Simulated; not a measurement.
Na2AlZnF7: ⁶⁷Zn NMR of the central transition

Cell: a computed structure from the Materials Project (it need not be an observed phase), taken as it stands.

Space group Imma (No. 74); a = 7.2037, b = 10.2790, c = 7.4789 Å.

| site | Wyckoff | site symmetry | x | y | z |
| --- | --- | --- | --- | --- | --- |
| Na1 | 4a | 2/m.. | 0.0000 | 0.0000 | 0.0000 |
| Na2 | 4c | .2/m. | 0.2500 | 0.2500 | 0.2500 |
| Al | 4b | 2/m.. | 0.0000 | 0.0000 | 0.5000 |
| Zn | 4d | .2/m. | 0.2500 | 0.2500 | 0.7500 |
| F9 | 16j | 1 | 0.8152 | 0.3885 | 0.5639 |
| F10 | 8h | m.. | 0.5000 | 0.4172 | 0.2213 |
| F16 | 4e | mm2 | 0.5000 | 0.7500 | 0.3738 |

One atom of each set is listed; the run and its k-mesh use a cell of 22 atoms with edges of 7.31, 7.31, 7.31 Å.

All values are calculated (DFT, r2SCAN, plane waves and PAW, scalar-relativistic, 500 eV cutoff, Γ-centred 5×5×5 k-points, Fermi–Dirac smearing 0.02 eV), not measured.

⁶⁷Zn has I = 5/2 and Q = 122.0 mb (Pyykkö 2018); at 16.4 T its Larmor frequency is ν₀ = 43.8 MHz. Only the quadrupole interaction is simulated: positions count from each site's isotropic chemical shift, and shift anisotropy, dipolar and J coupling are left out.

Task: Simulate the second-order pattern (static powder, Gaussian broadening 0.8 kHz) of site Zn (6 F at 2.03–2.05 Å).

Result: The calculation gives C_Q = -6.65 MHz and η = 0.09, so ν_Q = 0.997 MHz and the centre of gravity lies at -139 ppm (-6.07 kHz).

(offset (kHz), height): (-23.85, 0), (-22.20, 22), (-20.56, 71), (-18.92, 100), (-17.28, 82), (-15.64, 61), (-13.99, 52), (-12.35, 47), (-10.71, 44), (-9.07, 42), (-7.43, 40), (-5.78, 39), (-4.14, 39), (-2.50, 39), (-0.86, 38), (0.78, 31), (2.43, 32), (4.07, 34), (5.71, 38), (7.35, 44), (8.99, 59), (10.64, 97), (12.28, 26), (13.92, 0)

At this cell the principal stresses reach 5 GPa in size with r2SCAN, which can matter for small gradients. The largest force is 0.3 eV/Å, so the atoms aren't at the calculated equilibrium and relaxing them would move these values. With these PAW files V_zz is typically within 2 to 3 % of all-electron values, but misses above 10 % occur on Zn.

Timing: the run behind this (22 atoms in its input) took 2 min of wall time on one thread of Intel Xeon Platinum 8488C (Sapphire Rapids). Launch command: `dft run input.yaml --threads 1 --pin off --max-ram 2560MiB --backend cpu --events-out ev --progress --plain --runs-dir out`. The host was shared, and the program was a development build.
